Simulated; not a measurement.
# ThH2: input and output

input.yaml

```yaml
crystal:
  lattice:
    - [-2.073949, 2.073949, 2.544382]
    - [2.073949, -2.073949, 2.544382]
    - [2.073949, 2.073949, -2.544382]
  atoms:
    - { symbol: Th, position: [0.0, 0.0, 0.0] }
    - { symbol: H, position: [0.75, 0.25, 0.5] }
    - { symbol: H, position: [0.25, 0.75, 0.5] }
  symmetry: { tolerance: 0.0003 }
kpoints:
  mp_grid: { grid: [11, 11, 11], shift: [0, 0, 0] }
  band_path:
    path:
      - [0.0, 0.0, 0.0]
      - [0.0, 0.0, 0.5]
      - [0.25, 0.25, 0.25]
      - [0.0, 0.5, 0.0]
      - [0.0, 0.0, 0.0]
      - [0.5, 0.5, -0.5]
      - [0.41610072, 0.58389928, -0.41610072]
      - [-0.41610072, 0.41610072, 0.41610072]
      - [0.0, 0.0, 0.0]
      - [0.0, 0.0, 0.5]
      - [-0.33220145, 0.33220145, 0.5]
    npoints: 6
magnetization:
  spin_polarized: false
scf:
  occupations: { method: fermi_dirac, width: 0.0145 }
  lower_state_search: "off"
  max_iter: 200
hamiltonian:
  pseudopotentials: { kind: paw }
  xc: pbe
basis:
  ecutwfc: 420
  fft_grid_basis: typed
output:
  forces: true
  stress: true
  eigenvalues: true
  bader: true
  populations: true
  elf: true
  write_potential: true
  volumetric_format: npy
  dos:
    e_range: [-12, 8]
    de: 0.05
    projected: { site_lists: { H: [H], Th: [Th] } }
checkpoint:
  read: saved_state
```

The run starts from an earlier solution of this cell. 

Output (shortened):

```
Pseudopotentials: kind: paw
Pseudopotential: Th, paw, valence charge 12, recommended cutoff 420 eV (normal), Th.paw
Pseudopotential: H, paw, valence charge 1, recommended cutoff 420 eV (normal), H.paw
Functional definition: PBE
  exchange = pbe_x(kappa = kappa, mu = beta*pi^2/3)
  correlation = pbe_c(beta = beta)
Crystal: 3 atoms, lattice volume = 43.776 Å³
Basis set: ecut = 420 eV, 861 PW (Γ), exchange–correlation on 54×54×54 points (8 copies of the dense FFT grid, shifted against one another)
Bands: 11, of which v1, the nominal top of the filled ones, is band 7 counted from 1 (6 counted from 0)
Symmetry: 16 space group operations
Space group: I4/mmm (ITA 139), of the structure as read, at distance tolerance 1.1e-3 Å
k-points: 126 of 1331
Initial density: read from a saved state, or passed on in memory by an earlier SCF of this step, an earlier step, the calling program or the single point that the run made first
Functional: x = pbe(κ = 0.804, μ = 0.2195), c = pbe(β = 0.0667)
SCF iter   1: F=—  Δρ=1.00e-3  dr2=3.40e-4
SCF iter   2: F=—  Δρ=4.61e-4  dr2=6.39e-5
SCF iter   3: F=—  Δρ=1.12e-4  dr2=7.05e-6
SCF iter   4: F=-13266.7958 eV  Δρ=1.51e-5  dr2=4.22e-8
Free energy (F): -13266.7958 eV
Harris-Foulkes:  -13266.7958 eV  (|F-HF|=5.15e-8)
Internal energy: -13266.7949 eV  (E = F + TS)
E sigma→0 (E₀):  -13266.7953 eV
Entropy (-TS):   -0.0009 eV (-0.284 meV/atom)
Fermi energy:    12.0436 eV
--- Per-component energies (eV) ---
  E_band       = -43.2967
  E_kinetic    = 249.4971
  E_local      = -406.9571  (includes V_loc(G=0)·N_el)
  E_nonlocal   = 159.7428
  E_hartree    = 100.5815
  E_xc         = -406.1976
  E_vxc        = -199.9014  (∫ρ·V_xc dr)
  E_paw        = -12048.7986  (= ΣΔE_a)
  E_vpaw       = -46.8405  (= ΣTr[D̂ρ^β])
  E_aug_tail   = -0.0024  (compensation charges beyond the density's cutoff)
  E_ewald      = -914.6607
  E_smearing   = -0.0009  (= −TS)
--- Stress (GPa, compression-positive) ---
       -6.2105       0.0000       0.0000
        0.0000      -6.2105       0.0000
        0.0000       0.0000      -5.4417
  P = ⅓ Tr σ = -5.9542 GPa (-59.542 kbar)
--- Bader charges: 3 sites ---
  site symbol  charge [e]  shift [e]
     0     Th      1.5147     0.0000
     1      H     -0.7574     0.0000
     2      H     -0.7574     0.0000
```

Origin: a database entry at a rescaled volume.

Time and hardware: the run behind this (3 atoms in its input) took 12 s of wall time on one thread (processor not recorded). The program was a development build.
